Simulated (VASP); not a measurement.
Here is a VASP 6.6.1 calculation.

POSCAR

```
LiO
1.0
    2.6716060000      0.0000000000      0.0000000000
    0.0000000000      2.6716060000      0.0000000000
    0.0000000000      0.0000000000      2.1318820000
O Li
1 1
Direct
    0.5000000000      0.5000000000      0.5000000000
    0.0000000000      0.0000000000      0.0000000000
```

INCAR.step1

```
ALGO = Normal
EDIFF = 1E-5
ENCUT = 520
GGA = PE
ISIF = 2
ISMEAR = -1
LASPH = True
LCHARG = False
LREAL = False
LWAVE = True
NELM = 80
PREC = Accurate
SIGMA = 0.05
```

The input INCAR.step2:

```
AEXX = 0.25
ALGO = Normal
EDIFF = 1E-7
ENCUT = 520
GGA = PE
HFSCREEN = 0.6
ISIF = 2
ISMEAR = -1
ISTART = 1
LASPH = True
LCHARG = False
LHFCALC = True
LREAL = False
LWAVE = False
NELM = 80
PREC = Accurate
PRECFOCK = Fast
SIGMA = 0.05
```

KPOINTS

```
k-points
0
Gamma
  5 5 6
```

Potentials or basis: VASP PAW PBE potentials, release 64 (O, Li_sv).

The run is started by

```sh
$ cat potpaw_PBE.64/O/POTCAR potpaw_PBE.64/Li_sv/POTCAR > POTCAR
$ cp INCAR.step1 INCAR
$ mpirun -np 1 vasp_std > vasp.out
$ cp INCAR.step2 INCAR
$ mpirun -np 1 vasp_std > vasp.out
```

Question: Estimate the band gap on the k mesh.

Answer: None (metal or under the smearing width).

Caveat: the k mesh is coarse (spacing up to 0.49 Å⁻¹), so the values aren't converged, least of all with exact exchange; an odd number of electrons without spin polarisation forces a metal; a magnetic or distorted state may lie lower.

Run time: the HSE(alpha single point behind this (2 atoms in its input) took 2.1 min of wall time on one MPI rank of Intel Xeon Platinum 8375C (Ice Lake). The host was shared with other jobs, which can slow a run.
